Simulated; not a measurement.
ThP:

```
Th P
1.0
     0.00000    2.91200    2.91200
     2.91200    0.00000    2.91200
     2.91200    2.91200    0.00000
Th P
1 1
Direct
  0.50000 0.50000 0.50000
  0.00000 0.00000 0.00000
```

```yaml
Program: an electronic-structure code
Task: single point
Functional: PBE
Potentials_or_basis: built-in PAW
Cutoff: "420 eV (not typed: the program's choice for these potentials)"
k_mesh: 8 × 8 × 8
Occupations: fermi-dirac, width 0.05 eV
Spin: no spin polarisation
```

On this cell: pressure 2.0 GPa; largest force zero by symmetry; band gap on the k mesh none (metal or under the smearing width).

The same run follows on a disturbed copy (atoms moved at random, drawn with an rms of 0.05 Å):

```
CELL_PARAMETERS angstrom
0.00000 2.91200 2.91200
2.91200 0.00000 2.91200
2.91200 2.91200 0.00000
ATOMIC_POSITIONS crystal
Th 0.49412 0.51498 0.49895
P 0.99780 0.00505 0.01382
```

Question: What does the disturbed cell give?

Answer: The energy (extrapolated to zero smearing) moves by +7.1 meV/atom; pressure 2.2 GPa; largest force 0.480 eV/Å; band gap on the k mesh none (metal or under the smearing width).

Forces on the atoms (eV/Å):
```
Th   0.117  0.441 -0.148
P   -0.117 -0.441  0.148
```

Stress tensor (GPa, compression positive):
```
 2.06 -0.03  0.01
-0.03  2.33  0.04
 0.01  0.04  2.07
```

Caveats: spin-orbit coupling is left out, which moves the levels of the heavy elements.

Run times: of two timed runs behind this (PBE single point; inputs of 2 atoms), the shorter needed 0.59 s of wall time and the longer 7.4 s, on 2 threads of Intel Xeon Platinum 8488C (Sapphire Rapids). Launch command: `dft run input.yaml --threads 2 --pin off --max-ram 5120MiB --backend cpu --events-out ev --progress --plain --runs-dir out`. The hosts were shared with other jobs. The program was a development build.
